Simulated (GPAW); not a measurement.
ZnS (Wurtzite-2H): relaxation of cell and atoms with r2SCAN+D3(BJ)

Crystal: ZnS (Wurtzite-2H).

```xyz
4
Lattice="3.8110 0.0000 0.0000 -1.9055 3.3004 0.0000 0.0000 0.0000 6.2340" Properties=species:S:1:pos:R:3 pbc="T T T"
Zn    1.9055    1.1001    3.1170
Zn    0.0000    2.2003    0.0000
S     1.9055    1.1001    5.5171
S     0.0000    2.2003    2.4001
```

* Program: GPAW 26.7.0
* Task: relaxation of cell and atoms
* Functional: r2SCAN
* Dispersion: D3(BJ)
* Potentials or basis: GPAW PAW data sets (gpaw-data 1.2.1)
* Cutoff: 600 eV
* Basis: pw
* k mesh: 6 × 6 × 3
* Occupations: fermi-dirac, width 0.05 eV
* Spin: no spin polarisation
* Maxiter: 150
* Optimizer: BFGS
* Fmax: 0.05 eV/Å
* Max steps: 40

```yaml
Relaxed_volume: 19.14 Å³/atom
Relaxed_cell: a = 3.781 Å, b = 3.781 Å, c = 6.185 Å, α = 90.00°, β = 90.00°, γ = 120.00°
Space_group_after_relaxing_to_0.05_Å: P6_3mc (No. 186)
Energy_gained_by_relaxing: 7.4 meV/atom
Ionic_steps: 8
Pressure_after_relaxing: 0.1 GPa
Largest_force_after_relaxing: 0.013 eV/Å
Band_gap_on_the_k_mesh: 2.90 eV, direct
Dispersion_energy_per_atom: -0.150 eV
```

Forces in eV/Å, atoms in the order of the input:
```
Zn   0.000  0.000  0.012
Zn   0.000  0.000  0.012
S    0.000  0.000 -0.013
S    0.000  0.000 -0.013
```

Stress tensor (GPa, compression positive):
```
0.03 0.00 0.00
0.00 0.03 0.00
0.00 0.00 0.33
```

Step by step:
| step | energy change (eV) | largest force (eV/Å) | pressure (GPa) | volume (Å³) |
| --- | --- | --- | --- | --- |
| 1 | 0.0000 | 0.3123 | -1.54 | 78.41 |
| 2 | -0.0070 | 0.2737 | -1.44 | 78.25 |
| 3 | -0.0258 | 0.1222 | -0.30 | 77.01 |
| 4 | -0.0280 | 0.0020 | -0.57 | 77.25 |
| 5 | -0.0283 | 0.0069 | -0.48 | 77.16 |
| 6 | -0.0293 | 0.0139 | 0.03 | 76.68 |
| 7 | -0.0295 | 0.0020 | 0.12 | 76.59 |
| 8 | -0.0296 | 0.0133 | 0.13 | 76.58 |

Final structure:
```
Zn S
1.0
     3.78102    0.00000    0.00000
    -1.89051    3.27446    0.00000
     0.00000    0.00000    6.18515
Zn S
2 2
Direct
  0.66667 0.33333 0.50498
  0.33333 0.66667 0.00498
  0.66667 0.33333 0.88000
  0.33333 0.66667 0.38000
```

Levels at points of the mesh, in eV from the valence-band top:
```tsv
k point	band 15	band 16	band 17	band 18	band 19	band 20	band 21	band 22
(0.00, 0.00, 0.00)	-0.97	-0.07	0.00	0.00	2.90	3.63	6.73	6.73
(0.50, 0.50, 0.00)	-3.46	-2.41	-1.79	-0.95	4.00	4.84	5.44	7.33
```

Run time: 15 min on 1 thread of Intel(R) Xeon(R) Platinum 8259CL CPU @ 2.50GHz (Skylake/Cascade Lake), with other jobs on the host, peak memory 1 GiB.

Caveat: the real-space grid changes only in steps as the cell moves; the PAW data sets were made with another functional, which shifts forces and pressure a little. r2SCAN opens gaps a little over a GGA but as a rule still falls short of measured ones.
